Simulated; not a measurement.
**Calculated O-17 NMR of the central transition for K2CO3**

Cell: a computed structure from the Materials Project (it need not be an observed phase) whose atoms were relaxed with PBE, the cell held.

```cif
data_K2CO3
_symmetry_space_group_name_H-M 'C2/c'
_symmetry_Int_Tables_number 15
_cell_length_a 5.5959
_cell_length_b 10.0292
_cell_length_c 6.7060
_cell_angle_alpha 90.000
_cell_angle_beta 101.020
_cell_angle_gamma 90.000
loop_
_atom_site_label
_atom_site_type_symbol
_atom_site_symmetry_multiplicity
_atom_site_Wyckoff_symbol
_atom_site_fract_x
_atom_site_fract_y
_atom_site_fract_z
K1 K 4 e 0.5000 0.1659 0.7500
K3 K 4 a 0.0000 0.0000 0.5000
C C 4 e 0.5000 0.1683 0.2500
O7 O 8 f 0.6724 0.8961 0.6864
O8 O 4 e 0.5000 0.7022 0.7500
```

One atom of each set is listed; the run and its k-mesh use a cell of 12 atoms with edges of 5.74, 5.74, 6.71 Å.

Method: Kohn–Sham DFT, PBE, plane waves and PAW, scalar-relativistic, 420 eV cutoff, Γ-centred 5×5×4 k-points, Fermi–Dirac smearing 0.02 eV.

O-17 has I = 5/2 and Q = -25.58 mb (Pyykkö 2018); at 35.2 T its Larmor frequency is ν₀ = 203.3 MHz. Only the quadrupole interaction is simulated: positions count from each site's isotropic chemical shift, and J coupling is left out, as are shift anisotropy and dipolar coupling, which fast spinning averages.

Question: What does the O-17 spectrum (fast magic-angle spinning) show for each site?

Answer: 

| site | first shell | C_Q (MHz) | η | P_Q (MHz) | δ_QIS (ppm) | breadth (kHz) |
| --- | --- | --- | --- | --- | --- | --- |
| O7 | 1 C at 1.30 Å; also 5 K at 2.62–2.97 Å | 7.31 | 0.99 | 8.41 | -10.3 | 4.58 |
| O8 | 1 C at 1.30 Å; also 4 K at 2.63–2.82 Å | 7.38 | 0.96 | 8.44 | -10.3 | 4.64 |

δ_QIS = −(ν_Q²/30ν₀²)[I(I+1) − 3/4](1 + η²/3) × 10⁶ ppm with ν_Q = 3|C_Q|/[2I(2I−1)]; it falls as 1/B₀² in ppm, and the breadth as 1/B₀ in kHz.

The relaxation (3 steps) took 80 s of wall time (80 s of CPU time) and 0.57 GiB at its peak, on 1 thread of Arm Neoverse N1 (aarch64; 8 cores open to the job, memory cap 3.0 GiB, no GPU), a shared host with a load of 0.4 a core.
